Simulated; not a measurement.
Set up this calculation, as the native input.

* Task: band structure
* Functional: LDA
* Potentials or basis: built-in PAW
* Cutoff: 420 eV (not typed: the program's choice for these potentials)
* k mesh: 8 × 8 × 4
* Occupations: fermi-dirac, width 0.05 eV
* Spin: no spin polarisation
* Path: [["G", "Y", "F", "L", "I"], ["I1", "Z", "F1"], ["Y", "X1"], ["X", "G", "N"], ["M", "G"]]
* Points for each segment of the path: 14

Mg5Se:

```
Se Mg
1.0
     5.42047   -1.72051    0.00000
     5.42047    1.72051    0.00000
    -2.39049    0.00000    7.55143
Se Mg
1 5
Direct
  0.58323 0.58323 0.70353
  0.27959 0.27959 0.67299
  0.95013 0.95013 0.45440
  0.65687 0.65687 0.29167
  0.33964 0.33964 0.10467
  0.02386 0.02386 0.93941
```

The cell comes from a database or a generator and needn't be the stable form of this composition.

The input as run:

input.yaml

```yaml
crystal:
  lattice:
    - [5.420468, -1.720512, 0.0]
    - [5.420468, 1.720512, 0.0]
    - [-2.390487, 0.0, 7.551429]
  atoms:
    - { symbol: Se, position: [0.583233, 0.583233, 0.703526] }
    - { symbol: Mg, position: [0.279588, 0.279588, 0.672988] }
    - { symbol: Mg, position: [0.95013, 0.95013, 0.454399] }
    - { symbol: Mg, position: [0.656875, 0.656875, 0.29167] }
    - { symbol: Mg, position: [0.339645, 0.339645, 0.10467] }
    - { symbol: Mg, position: [0.023862, 0.023862, 0.939414] }
hamiltonian:
  xc: lda
  pseudopotentials: { kind: paw }
kpoints:
  mp_grid: { grid: [8, 8, 4] }
  band_path:
    path:
      - [[0.0, 0.0, 0.0], [0.5, 0.5, -1.0], [0.2754922137, 0.2754922137, -1.1804839647], [0.5, 0.5, -0.5], [0.7337352516, 0.2662647484, -0.5]]
      - [[0.2662647484, -0.2662647484, 0.5], [0.0, 0.0, 0.5], [0.7245077863, 0.7245077863, 0.1804839647]]
      - [[0.5, 0.5, -1.0], [0.6932711288, 0.3067288712, -1.0]]
      - [[0.3067288712, -0.3067288712, 0.0], [0.0, 0.0, 0.0], [0.5, 0.0, -0.5]]
      - [[0.5, 0.0, 0.0], [0.0, 0.0, 0.0]]
    npoints: 14
scf:
  occupations: { method: fermi_dirac, width: 0.05 }
  n_extra_bands: 15
output:
  forces: true
  stress: true
  eigenvalues: true
  fatbands: true
```

Potentials or basis: built-in PAW.

Command:

```bash
$ dft run input.yaml --threads 2 --pin off --max-ram 5632MiB --backend cpu --events-out ev --progress --plain --runs-dir out
```

It gave:

```
Pressure               : -2.3 GPa
Largest force          : 0.165 eV/Å
Band gap on the k mesh : none (metal or under the smearing width)
```

Caveat: the PAW data sets come from PBE, with cores solved anew for the run's functional, which leaves a small shift of forces and pressure.

It took 73 s on 2 threads of Arm Neoverse V2, with other jobs on the host, peak memory 0.68 GiB.
